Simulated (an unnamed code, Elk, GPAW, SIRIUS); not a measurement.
**As: energy against volume and a worked fit**

Symmetry: Pm-3m, No. 221, cubic system. The conventional cell has a = 2.704 Å, b = 2.704 Å, c = 2.704 Å, α = 90.00°, β = 90.00°, γ = 90.00°. As (site symmetry m-3m) has 6 As at 2.70 Å as nearest neighbours.

This isn't the form of As at room conditions, which is rhombohedral.

The cell was scaled at fixed shape and fractions and run with GPAW, PAW data sets generated for this functional, cutoff 600 eV; PBEsol, k mesh 10 × 10 × 10 on the cell of 1 atom, fermi-dirac occupations of 0.05 eV, no spin polarisation, no spin-orbit coupling. Energies are those that the program minimises, any entropy of the smearing included. For a metal such a mesh isn't converged to the digits shown.

```csv
V (Å³/atom),energy over the lowest row (meV/atom)
18.5778,11.76
18.9731,3.25
19.3684,0.00
19.7636,?
20.1589,7.12
20.5542,16.58
20.9494,29.45
```

Q: Fit the third-order Birch-Murnaghan form, give V0, B0 and B′, and predict the energy left open.

A: With y = (V0/V)^(2/3), E = E0 + (9 V0 B0/16) [(y - 1)³ B′ + (y - 1)² (6 - 4y)]. Least squares through the rows shown give V0 = 19.4379 Å³/atom, E0 = -0.07 meV, B0 = 91.95 GPa (1 eV/Å³ = 160.218 GPa) and B′ = 4.33, with a largest miss of 0.01 meV. At V = 19.7636 the form with these constants gives 1.45 meV; the run gave 1.45 meV an atom. Other set-ups at this level, from all their volumes (Å³/atom, GPa): Elk, all-electron APW+lo, large basis: V0 19.418, B0 91.03; the unnamed code, all-electron LAPW, scalar-relativistic: V0 19.416, B0 90.98; SIRIUS, all-electron FP-LAPW, apw+lo standard: V0 19.409, B0 90.56; SIRIUS, PseudoDojo 0.4.1 PBEsol standard (scalar relativistic): V0 19.424, B0 90.92.

Wall times: PBEsol equation of state in the unnamed code, 23 s on one thread. Time covers all that its run computed. The hosts were shared, and the unnamed code was a development build.
